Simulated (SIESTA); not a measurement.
Ti4Mo3 in SIESTA: the effect of functional

Slab: Ti4Mo3, a slab with vacuum.

```
Ti Mo
1.0
     2.84799    0.00000    0.00000
    -1.06465    2.64151    0.00000
     0.00000    0.00000   27.75216
Ti Mo
4 3
Direct
  0.50000 0.50000 0.27025
  0.50000 0.50000 0.42342
  0.50000 0.50000 0.57658
  0.50000 0.50000 0.72975
  0.00000 0.00000 0.34683
  0.00000 0.00000 0.50000
  0.00000 0.00000 0.65317
```

Alike in all runs:

```yaml
Program: SIESTA 5.4.2
Task: band structure
Basis: DZP (energy shift 0.003 Ry; two zetas on semicore shells)
Grid_cutoff: 800 Ry
Energy_shift: 0.003 Ry
k_mesh: 7 × 7 × 1
Occupations: fermi-dirac, width 0.05 eV
Spin: no spin polarisation
```

```tsv
functional	potentials or basis	largest force (eV/Å)
LDA	PseudoDojo 0.4 standard (LDA files)	1.03
PBEsol	PseudoDojo 0.4 standard (PBEsol files)	0.77
AM05	PseudoDojo 0.4 standard (PBEsol files)	0.77
WC	PseudoDojo 0.4 standard (PBEsol files)	0.75
PW91	PseudoDojo 0.4 standard (PBE files)	0.68
revPBE	PseudoDojo 0.4 standard (PBE files)	?
```

Q: What does the run with functional revPBE give?

A: Largest force 0.66 eV/Å.

Caveats: the potentials were made for another functional, which shifts forces and pressure (some runs).

Runs at the PBE level aren't shown here.

Wall times with 7 atoms in the input: PBEsol band structure, 6.7 min; WC band structure, 7 min; AM05 band structure, 7.2 min; revPBE band structure, 7.4 min; LDA band structure, 7.6 min; PW91 band structure, 7.6 min. They ran on one thread of Arm Neoverse V1. The times give a sense of scale, and aren't a controlled comparison. The hosts were shared with other jobs, which can slow a run.
